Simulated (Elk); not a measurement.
**Bands of HfCo**

```
CELL_PARAMETERS angstrom
3.16315 0.00000 0.00000
0.00000 3.16315 0.00000
0.00000 0.00000 3.16315
ATOMIC_POSITIONS crystal
Hf 0.00000 0.00000 0.00000
Co 0.50000 0.50000 0.50000
```

Atom numbers follow the list: Hf1, Co2.

The cell is the one relaxed in the Materials Project (mp-2027), not relaxed further here; entries there can be hypothetical.

Runs of this kind can end on a higher state of the open shell or of the magnetic order, so this needn't be the ground state of the method.

Spin–orbit coupling is left out, though it moves levels of the heavy atoms by tenths of an eV or more.

These are results of DFT, PBE, all-electron APW+lo, Dirac cores, scalar-relativistic bands (Elk 11.2.3 with local patches), not measurements.

Sampling and basis: a Γ-centred 9×9×9 k mesh, Fermi–Dirac smearing of 0.0816 eV, R·Kmax = 8 on the mean sphere radius, lmax = 10, spin-polarised from start moments Co2 down, ending with a cell moment of -0.79 μB; no run of a second program bears this one out, and levels, gaps and moments can depend on Elk's basis and start.

Points in fractions of the reciprocal vectors of this cell: Γ (0, 0, 0), X (0, 0.5, 0), M (0.5, 0.5, 0), R (0.5, 0.5, 0.5). The path joins them by straight lines in the order Γ–X–M–Γ–R–X–R–M; legs that retrace an earlier one aren't tabulated. Energies are in eV from the Fermi level.

Problem. Is there a gap?

Solution. none: bands cross the Fermi level, a metal.

Problem. List the levels between -20 and 10 eV at the symmetry points.

Solution. 
Γ spin-up: -11.89 (×3), -11.88 (×3), -11.86, -8.23, -3.54 (×2), -1.26 (×3), 1.37 (×2), 5.29 (×3), 7.82 (×3)
Γ spin-down: -11.88 (×3), -11.87 (×3), -11.86, -8.22, -4.09 (×2), -1.79 (×3), 0.73 (×2), 5.26 (×3), 7.76 (×3)
X spin-up: -11.93, -11.91, -11.89 (×2), -11.87, -11.85 (×2), -4.75, -3.58, -1.68, -1.28 (×2), -0.89, -0.74, 0.34, 1.45 (×2), 4.83, 6.74
X spin-down: -11.92, -11.90, -11.88 (×2), -11.87, -11.85 (×2), -4.67, -3.87, -2.83, -1.82 (×2), -1.47, -0.82, -0.60, 1.46 (×2), 4.86, 6.81
M spin-up: -11.92 (×2), -11.88 (×3), -11.85 (×2), -4.59, -3.89, -2.17 (×2), -0.08, 0.17, 0.65 (×2), 1.67, 4.21 (×2), 6.59, 9.17
M spin-down: -11.91 (×2), -11.88, -11.87 (×2), -11.85 (×2), -4.84, -4.08, -2.59 (×2), -1.50, -0.98, 0.66 (×2), 1.44, 4.07 (×2), 6.67, 9.17
R spin-up: -11.90 (×3), -11.90, -11.86 (×3), -2.49 (×3), -1.92 (×3), -0.05 (×2), 4.82, 6.80 (×2), 7.88 (×3)
R spin-down: -11.89 (×4), -11.85 (×3), -2.47 (×3), -2.39 (×3), -1.48 (×2), 4.55, 6.89 (×2), 7.87 (×3)

The Elk run behind this (2 atoms in its input) took 3.2 min of wall time on one thread (processor not recorded).
